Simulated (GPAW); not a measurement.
Crystal: SnAu (Yuanjiangite).

```
Au Sn
1.0
     4.31400    0.00000    0.00000
    -2.15700    3.73603    0.00000
     0.00000    0.00000    5.51200
Au Sn
2 2
Direct
  0.00000 0.00000 0.50000
  0.00000 0.00000 0.00000
  0.66667 0.33333 0.75000
  0.33333 0.66667 0.25000
```

* Program: GPAW 26.7.0
* Task: relaxation of cell and atoms
* Functional: PBE
* Dispersion: D4
* Potentials or basis: GPAW PAW data sets (gpaw-data 1.2.1)
* Cutoff: 600 eV
* Basis: pw
* k mesh: 5 × 5 × 3
* Occupations: fermi-dirac, width 0.05 eV
* Spin: no spin polarisation

At the start: pressure 3.3 GPa; volume 22.21 Å³/atom.

Question: Where does the relaxation end?

Answer: Over 4 steps the energy falls by 7.8 meV/atom and the volume is 22.97 Å³/atom (+3.4 %); space group P6_3/mmc (No. 194, to 0.05 Å).

The path:
| step | energy change (eV) | largest force (eV/Å) | pressure (GPa) | volume (Å³) |
| --- | --- | --- | --- | --- |
| 1 | 0.0000 | 0.0001 | 3.30 | 88.84 |
| 2 | -0.0086 | 0.0001 | 2.79 | 89.27 |
| 3 | -0.0314 | 0.0000 | 0.09 | 91.80 |
| 4 | -0.0314 | 0.0000 | 0.00 | 91.89 |

Final structure:
```
Au Sn
1.0
     4.35812    0.00000    0.00000
    -2.17906    3.77424    0.00000
     0.00000    0.00000    5.58645
Au Sn
2 2
Direct
  0.00000 0.00000 0.50000
  0.00000 0.00000 0.00000
  0.66667 0.33333 0.75000
  0.33333 0.66667 0.25000
```

Caveat: the k mesh is coarse (spacing up to 0.38 Å⁻¹), so the values aren't converged; with these Cu and Au data sets, volumes or pressures lay over 1.5 % or 2 GPa off other programs in two to four cells of ten; the real-space grid changes only in steps as the cell moves; pairwise dispersion overbinds metals, which lowers pressure and volume.

The PBE+D4 cell relaxation behind this (4 atoms in its input) took 67 s on one thread of Intel Xeon at 2.8 GHz (Skylake/Cascade Lake). The host was shared with other jobs, which can slow a run.
